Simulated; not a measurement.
Crystal: FeAgO2.

```
CELL_PARAMETERS angstrom
1.51955 0.87731 6.19667
-1.51955 0.87731 6.19667
0.00000 -1.75463 6.19667
ATOMIC_POSITIONS crystal
Ag 0.00000 0.00000 0.00000
Fe 0.50000 0.50000 0.50000
O 0.88880 0.88880 0.88880
O 0.11120 0.11120 0.11120
```

Base run:

```yaml
Program: an electronic-structure code
Functional: PBE
Potentials_or_basis: built-in PAW
Cutoff: "420 eV (not typed: the program's choice for these potentials)"
k_mesh: 10 × 10 × 10
Occupations: gaussian, width 0.011 eV
Spin: collinear spin, ferromagnetic start
Starting_moments: "[0.0, 3.0, 0.0, 0.0] μB"
```

Its results: band gap on the k mesh none (metal or under the smearing width); pressure 4.2 GPa; net moment 4.80 μB per cell; site moments Ag +0.05; Fe +3.71; O +0.31 μB; largest force 0.061 eV/Å.

The run is repeated on the same cell with these changes: occupations from gaussian, width 0.011 eV to fermi-dirac, width 0.05 eV. What comes out?

Band gap on the k mesh none (metal or under the smearing width); pressure 3.8 GPa; net moment 4.69 μB per cell; site moments Ag +0.05; Fe +3.66; O +0.29 μB; largest force 0.025 eV/Å.

Caveats: a cell with one magnetic atom can't hold antiferromagnetic order, which such compounds often take; semilocal functionals often make such compounds metallic where correlation or magnetic order opens a gap, which also shifts bond lengths.

Wall times with 4 atoms in the input: PBE single point, 15 s; PBE band structure, 21 s. They ran on 2 threads of Intel Xeon Platinum 8259CL (Skylake/Cascade Lake). Launch command: `dft run input.yaml --threads 2 --pin off --max-ram 5632MiB --backend cpu --events-out ev --progress --plain --runs-dir out`. This isn't a like-for-like benchmark. The hosts were shared, so the times are rough. The program was a development build.
